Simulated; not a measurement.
What does this script print? It uses the Python package of the program (0.2.0).

Script `pdos.py`:
```python
# -*- coding: utf-8 -*-
"""Which atoms and shells make the states of GdB2."""

from dataclasses import dataclass
import warnings

import dft as az
import numpy as np


@dataclass(frozen=True)
class RunConfig:
    mesh: tuple[int, ...] = (9, 9, 7)
    smearing_width: float = 0.05
    functional: str = "PBE"
    n_empty: int = 12


cfg = RunConfig()


def main():
    warnings.simplefilter("ignore", az.DeckWarning)

    vectors = np.array([
        [3.315, 0.0, 0.0],
        [-1.6575, 2.8709, 0.0],
        [0.0, 0.0, 3.936],
    ])
    cell = (
        az.Lattice.of(vectors)
        .atom("Gd", [0.0, 0.0, 0.0])
        .atom("B", [1 / 3, 2 / 3, 0.5])
        .atom("B", [2 / 3, 1 / 3, 0.5])
        .moments(Gd=7)
    )

    model = (
        cell.calculation()
        .kpoints(*cfg.mesh)
        .spin(az.SpinTreatment.COLLINEAR)
        .occupations(az.OccupationsMethod.FERMI_DIRAC, width=cfg.smearing_width)
        .functional(cfg.functional)
        .basis(17 * az.Ha)
        .scf(extra_bands=cfg.n_empty)
        .density_of_states(projected=True, method="smearing", broadening_width=0.15, energy_step=0.1)
    )
    with warnings.catch_warnings(record=True) as caught:
        warnings.simplefilter("always")
        result = model.run()
    print("warnings raised:", sorted(w.category.__name__ for w in caught) or "none")
    r = result.report

    dos = result.density_of_states()
    energy = np.asarray(dos.energies_ev) - dos.fermi_ev
    curves = {}
    for site in result.projected_density_of_states().sites:
        for shell in site.shells:
            weight = sum(np.sum(curve.g_bin_mean_per_ev, axis=0) for curve in shell.curves)
            name = f"{site.species} {shell.label}"
            curves[name] = curves.get(name, 0) + weight

    print("E-EF   " + " ".join(f"{name:>8s}" for name in curves))
    for e in np.arange(-8, 4 + 0.1, 0.5):
        print(f"{e:5.1f}  " + " ".join(f"{np.interp(e, energy, g):8.3f}" for g in curves.values()))


if __name__ == "__main__":
    main()
```

`python pdos.py` gives:
```text
warnings raised: ['DeckWarning', 'PlacementWarning']
E-EF      Gd 5S    Gd 6S    Gd 5P    Gd 5D    Gd 4F     B 2S     B 2P
 -8.0     0.009    0.028    0.051    0.304    0.006    0.570    0.330
 -7.5     0.003    0.006    0.015    0.162    0.005    0.264    0.180
 -7.0     0.003    0.005    0.019    0.067    0.008    0.200    0.157
 -6.5     0.004    0.004    0.007    0.044    0.003    0.084    0.113
 -6.0     0.005    0.005    0.019    0.130    0.024    0.237    0.339
 -5.5     0.004    0.003    0.020    0.086    0.025    0.176    0.295
 -5.0     0.003    0.004    0.013    0.092    0.037    0.159    0.310
 -4.5     0.006    0.010    0.008    0.067    0.027    0.088    0.233
 -4.0     0.014    0.032    0.011    0.089    0.262    0.055    0.375
 -3.5     0.011    0.027    0.023    0.151   15.943    0.051    0.589
 -3.0     0.011    0.029    0.026    0.148    0.707    0.059    0.634
 -2.5     0.011    0.039    0.032    0.313    0.128    0.062    1.261
 -2.0     0.009    0.036    0.041    0.458    0.091    0.052    1.132
 -1.5     0.005    0.037    0.068    0.530    0.067    0.034    1.330
 -1.0     0.002    0.016    0.041    0.421    0.061    0.029    1.106
 -0.5     0.001    0.008    0.035    0.539    0.042    0.013    0.742
  0.0     0.001    0.014    0.037    0.633    0.110    0.005    0.556
  0.5     0.001    0.026    0.006    0.663    0.141    0.003    0.263
  1.0     0.000    0.007    0.002    0.139    0.366    0.006    0.084
  1.5     0.000    0.021    0.007    0.349    3.974    0.018    0.149
  2.0     0.000    0.008    0.006    0.293    8.607    0.005    0.221
  2.5     0.000    0.005    0.002    0.444    0.230    0.008    0.212
  3.0     0.000    0.013    0.002    0.438    0.079    0.038    0.201
  3.5     0.000    0.008    0.003    0.629    0.108    0.038    0.310
  4.0     0.000    0.014    0.004    0.785    0.086    0.062    0.313
```

What to keep in mind:
- Open f shells: without a Hubbard U, without spin-orbit coupling; the state reached hangs on the start and needn't be the lowest.
- The mesh is modest for a metal, so energies can be off by several to tens of meV an atom and pressures by half a GPa or more; differences at equal mesh fare better.
- The starting cell is as deposited in a crystallographic database; the results hold for this polymorph, which needn't be the stable one.
- Curves are summed over the cell's atoms. Only shells that the potentials hold have channels, so projections don't add up to the total, least of all where a shell is missing (p of most metals); heights and places of peaks move with the mesh.
- The computed bands are complete only to about 7.4 eV above the Fermi level; beyond that the density of states is undercounted.
- Run time: 31 s on 1 thread of Arm Neoverse N1 (shared host), peak memory 0.53 GiB.

(A comment or docstring line of the script was reworded after the run, the code is as it ran.)
